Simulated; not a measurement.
## Property card for VP$_{2}$

Computed with DFT PBE, scalar-relativistic, plane waves, PAW.

Cutoff 420 eV; k points 12×12×6 on the computed 6-atom cell (Γ-centred); Gaussian smearing, width 0.10 eV; no spin polarisation.

The structure is relaxed at this level of theory with its symmetry kept. Whether it is the stable form of this composition wasn't checked.

```cif
data_structure
_symmetry_space_group_name_H-M 'P 1'
_symmetry_Int_Tables_number 1
_cell_length_a 4.5043
_cell_length_b 4.5043
_cell_length_c 7.1717
_cell_angle_alpha 117.241
_cell_angle_beta 117.241
_cell_angle_gamma 40.344
_cell_volume 82.24
loop_
_atom_site_label
_atom_site_type_symbol
_atom_site_fract_x
_atom_site_fract_y
_atom_site_fract_z
_atom_site_occupancy
V1 V 0.15633 0.15633 0.69797 1
V2 V 0.84367 0.84367 0.30203 1
P1 P 0.85745 0.85745 0.97016 1
P2 P 0.14255 0.14255 0.02984 1
P3 P 0.60033 0.60033 0.40098 1
P4 P 0.39967 0.39967 0.59902 1
```

| Quantity | Value |
| --- | --- |
| Space group | C2/m (No. 12) |
| Volume per atom | 13.71 Å³ |
| Formation energy from the elements' standard states (uncorrected) | -0.648 eV/atom |
| Kohn–Sham band gap | none (metal) |
| Density of states at the Fermi level | 0.47 states/eV per cell |
| Löwdin character within 0.5 eV of the Fermi level | V 3d 80 %, P 3p 14 % |
| Bader charges (e) | V (2 in the cell) 1.14, P (2 in the cell) -0.42, P (2 in the cell) -0.71 |

A ferromagnetic start lost its moments in a first run, so spin was left out; other magnetic orders weren't tried.

Cost: 3 timed runs behind this took 4.7 s to 3 min of wall time each, on one thread (processor not recorded). Among them: PBE single point, 3 min. The program was a development build.
